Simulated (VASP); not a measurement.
A calculation with VASP 6.6.1 of HfPbO3 (native input, structure from a POSCAR):

INCAR

```
SYSTEM = HfPbO3
PREC     = Accurate       ! precision mode
ENCUT    = 520            ! plane-wave cutoff, eV
EDIFF    = 1E-6           ! SCF threshold, eV
ISMEAR   = 0              ! smearing method
SIGMA    = 0.02           ! smearing width, eV
LREAL    = .FALSE.        ! projectors in reciprocal space
LASPH    = .TRUE.         ! aspherical terms in the spheres
NELM     = 80             ! most SCF steps
ALGO     = Fast           ! electronic algorithm
ISIF     = 2              ! what is computed and relaxed
LWAVE    = .FALSE.        ! write WAVECAR
LCHARG   = .FALSE.        ! write CHGCAR
GGA      = PE             ! functional
```

The input KPOINTS:

```
regular mesh
0
G
  7 7 7
  0 0 0
```

POSCAR

```
HfPbO3
1.0
    4.1554810000      0.0000000000      0.0000000000
    0.0000000000      4.1554810000      0.0000000000
    0.0000000000      0.0000000000      4.1554810000
Pb Hf O
1 1 3
Cartesian
    0.0000000000      0.0000000000      0.0000000000
    2.0777405000      2.0777405000      2.0777405000
    2.0777405000      2.0777405000      0.0000000000
    2.0777405000      0.0000000000      2.0777405000
    0.0000000000      2.0777405000      2.0777405000
```

Potentials or basis: VASP PAW PBE potentials, release 54 (Pb_d, Hf_pv, O).

Run with:

```console
$ cat potpaw_PBE.54/Pb_d/POTCAR potpaw_PBE.54/Hf_pv/POTCAR potpaw_PBE.54/O/POTCAR > POTCAR
$ mpirun -np 1 vasp_std > vasp.out
```

The cell comes from a database or a generator and needn't be the stable form of this composition.

**Question.** Write the same calculation in another form: ASE script, Cartesian positions.

**Answer.** As run:

File run.py:

```python
from ase.calculators.vasp import Vasp
from ase.dft.bandgap import bandgap
from ase.io import read

atoms = read('HfPbO3.xyz')
calc = Vasp(
    directory='calc',
    xc='pbe',
    pp='PBE',
    setups='recommended',
    pp_version='54',
    prec='Accurate',
    encut=520,
    ediff=1e-06,
    ismear=0,
    sigma=0.02,
    lreal=False,
    lasph=True,
    nelm=100,
    algo='Normal',
    isif=2,
    lwave=False,
    lcharg=False,
    kpts=[7, 7, 7],
    gamma=True,
    nbands=29,
)
atoms.calc = calc

print('energy (eV):', atoms.get_potential_energy())
print('free energy (eV):', atoms.get_potential_energy(force_consistent=True))
print('forces (eV/A):')
print(atoms.get_forces())
print('stress (eV/A^3, Voigt):', atoms.get_stress())
print('Fermi level (eV):', calc.get_fermi_level())
gap, top, bottom = bandgap(calc)
print('band gap (eV):', gap, 'from (spin, k, band)', top, 'to', bottom)
```

The input HfPbO3.xyz:

```xyz
5
Lattice="4.1554810000 0.0000000000 0.0000000000 0.0000000000 4.1554810000 0.0000000000 0.0000000000 0.0000000000 4.1554810000" Properties=species:S:1:pos:R:3 pbc="T T T"
Pb     0.0000000000      0.0000000000      0.0000000000
Hf     2.0777405000      2.0777405000      2.0777405000
O      2.0777405000      2.0777405000      0.0000000000
O      2.0777405000      0.0000000000      2.0777405000
O      0.0000000000      2.0777405000      2.0777405000
```

Potentials or basis: VASP PAW PBE potentials, release 54 (Pb_d, Hf_pv, O).

Command:

```console
$ python run.py
```

Both were run:

|  | native input, structure from a POSCAR | ASE script, Cartesian positions |
| --- | --- | --- |
| Pressure | -0.4 GPa | -0.4 GPa |
| Band gap on the k mesh | 2.70 eV, indirect (least direct gap 2.84 eV) | 2.70 eV, indirect (least direct gap 2.84 eV) |

Keys that steer only the numerical path or the files written may differ.

Caveat: spin-orbit coupling is left out, which as a rule narrows the gap of such compounds by several tenths of an eV; an odd mesh through Γ misses points on the zone boundary, where band edges often lie.

Run times: of two timed runs behind this (PBE single point; inputs of 5 atoms), the shorter needed 21 s of wall time and the longer 24 s, on one MPI rank of AMD EPYC 9R45 (Zen 5). The hosts were shared, so the times are rough.
